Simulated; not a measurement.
This script for a single point of BP (distorted cell) with the Python package of the program (0.2.0) holds a mistake.

Script `bp.py`:
```python
import warnings

import dft as az
import numpy as np
from pymatgen.core import Lattice, Structure
from pymatgen.io.ase import AseAtomsAdaptor


def main() -> None:
    warnings.simplefilter("ignore", az.DeckWarning)

    pmg_structure = Structure(
        Lattice([(0.0, 2.269, 2.269), (2.269, 0.0, 2.269), (2.269, 2.269, 0.0)]),
        ["B", "P"],
        [
            (0.05575, 0.00828, 0.99945),
            (0.27397, 0.23272, 0.23749),
        ],
    )
    structure = az.Crystal.from_ase(AseAtomsAdaptor.get_atoms(pmg_structure))

    calculation = (
        structure.calculation()
        .functional(az.Functional.PBESOL)
        .accuracy("high")
        .kpoints(4)
        .occupations("Fixed")
        .mixing("msr1", ndim=4, beta=0.4)
        .eigensolver("davidson", mixed_precision=False)
        .forces()
        .density_of_states(energy_step=0.05, method="smearing", broadening_width=0.1)
    )
    session = calculation.session()
    planned = session.plan(threads=1)
    outcome = planned.execute()
    summary = outcome.report

    print("%-22s %14.5f eV" % ("F = E - TS", summary["free_energy_ev"]))
    print("%-22s %14.5f eV" % ("E", summary["internal_energy_ev"]))
    print("%-22s %14.5f eV" % ("Harris-Foulkes", summary["harris_foulkes_ev"]))
    print("%-22s %14.5f eV" % ("Fermi level", summary["fermi_energy_ev"]))

    forces = np.array(summary["forces_ev_ang"])
    norms = np.linalg.norm(forces, axis=1)
    print("largest force {:.4f} eV/A on atom {}".format(norms.max(), norms.argmax()))
    print(np.array2string(forces, precision=4, suppress_small=True))

    dos = outcome.density_of_states()
    energy = np.asarray(dos.energies_ev) - dos.fermi_ev
    states, count = np.asarray(dos.spin_summed_g_bin_mean_per_ev), np.asarray(dos.spin_summed_integrated)
    g_fermi = float(np.interp(0.0, energy, states))
    print(f"g(E_F) = {g_fermi:.3f} states/eV per cell")
    for low, high in ((-10, -6), (-6, -3), (-3, 0), (0, 3)):
        print(f"states between {low} and {high} eV: {np.interp(high, energy, count) - np.interp(low, energy, count):.3f}")


if __name__ == "__main__":
    main()
```

```console
$ python bp.py
RunWarning: iter 1: σ=0 fill of 4 bands saw a band overlap (occupied 10.2996 eV > unoccupied 10.0875 eV) — on an unconverged iterate often a transient of an unconverged empty band; one that stands at the close is told there (band_overlap_at_count); if the run [...]
RunWarning: the bands overlap at the fill by count (4 filled at each k-point of a channel): the highest filled level, 10.297809 eV at k-index 0, stands 0.2226 eV over the lowest empty one, 10.075161 eV at k-index 33, so that a fill of the lowest levels lies [...]
F = E - TS                 -893.00893 eV
E                          -893.00893 eV
Harris-Foulkes             -893.00893 eV
Fermi level                  10.29781 eV
largest force 4.7522 eV/A on atom 1
[[-2.4782 -2.6462 -3.0724]
 [ 2.4782  2.6462  3.0724]]
g(E_F) = 0.182 states/eV per cell
states between -10 and -6 eV: 2.517
states between -6 and -3 eV: 2.623
states between -3 and 0 eV: 0.882
states between 0 and 3 eV: 1.956
```
(Warnings from the package without file and line, shortened.)

No error stopped it. What is wrong with the input all the same?

The fault: fixed occupations, though the bands overlap at this level of theory. The change:

`bp.py`:
```python
import warnings

import dft as az
import numpy as np
from pymatgen.core import Lattice, Structure
from pymatgen.io.ase import AseAtomsAdaptor


def main() -> None:
    warnings.simplefilter("ignore", az.DeckWarning)

    pmg_structure = Structure(
        Lattice([(0.0, 2.269, 2.269), (2.269, 0.0, 2.269), (2.269, 2.269, 0.0)]),
        ["B", "P"],
        [
            (0.05575, 0.00828, 0.99945),
            (0.27397, 0.23272, 0.23749),
        ],
    )
    structure = az.Crystal.from_ase(AseAtomsAdaptor.get_atoms(pmg_structure))

    calculation = (
        structure.calculation()
        .functional(az.Functional.PBESOL)
        .accuracy("high")
        .kpoints(4)
        .occupations("fermi_dirac", width=0.1)
        .mixing("msr1", ndim=4, beta=0.4)
        .eigensolver("davidson", mixed_precision=False)
        .forces()
        .density_of_states(energy_step=0.05, method="smearing", broadening_width=0.1)
    )
    session = calculation.session()
    planned = session.plan(threads=1)
    outcome = planned.execute()
    summary = outcome.report

    print("%-22s %14.5f eV" % ("F = E - TS", summary["free_energy_ev"]))
    print("%-22s %14.5f eV" % ("E", summary["internal_energy_ev"]))
    print("%-22s %14.5f eV" % ("Harris-Foulkes", summary["harris_foulkes_ev"]))
    print("%-22s %14.5f eV" % ("Fermi level", summary["fermi_energy_ev"]))

    forces = np.array(summary["forces_ev_ang"])
    norms = np.linalg.norm(forces, axis=1)
    print("largest force {:.4f} eV/A on atom {}".format(norms.max(), norms.argmax()))
    print(np.array2string(forces, precision=4, suppress_small=True))

    dos = outcome.density_of_states()
    energy = np.asarray(dos.energies_ev) - dos.fermi_ev
    states, count = np.asarray(dos.spin_summed_g_bin_mean_per_ev), np.asarray(dos.spin_summed_integrated)
    g_fermi = float(np.interp(0.0, energy, states))
    print(f"g(E_F) = {g_fermi:.3f} states/eV per cell")
    for low, high in ((-10, -6), (-6, -3), (-3, 0), (0, 3)):
        print(f"states between {low} and {high} eV: {np.interp(high, energy, count) - np.interp(low, energy, count):.3f}")


if __name__ == "__main__":
    main()
```

With that change:

```console
$ python bp.py
F = E - TS                 -893.02167 eV
E                          -893.01280 eV
Harris-Foulkes             -893.02167 eV
Fermi level                  10.04100 eV
largest force 4.4644 eV/A on atom 0
[[-2.4073 -2.5035 -2.8051]
 [ 2.4073  2.5035  2.8051]]
g(E_F) = 0.413 states/eV per cell
states between -10 and -6 eV: 2.418
states between -6 and -3 eV: 2.524
states between -3 and 0 eV: 1.016
states between 0 and 3 eV: 1.922
```

These settings explore the input space; cutoff and mesh may be short of convergence. For a metal this mesh is far too coarse, so the numbers only illustrate the procedure. An absolute Fermi energy rests on an arbitrary zero of the periodic potential and has no direct meaning. The cell is a database structure, distorted on purpose. The computed bands are complete only to about 6.4 eV above the Fermi level; beyond that the density of states is undercounted. Wall time of the script: 1.6 s on 1 thread of Arm Neoverse V2, on a shared host, peak memory 0.37 GiB.

(Lines on the test bed's own set-up are left out of the output.)
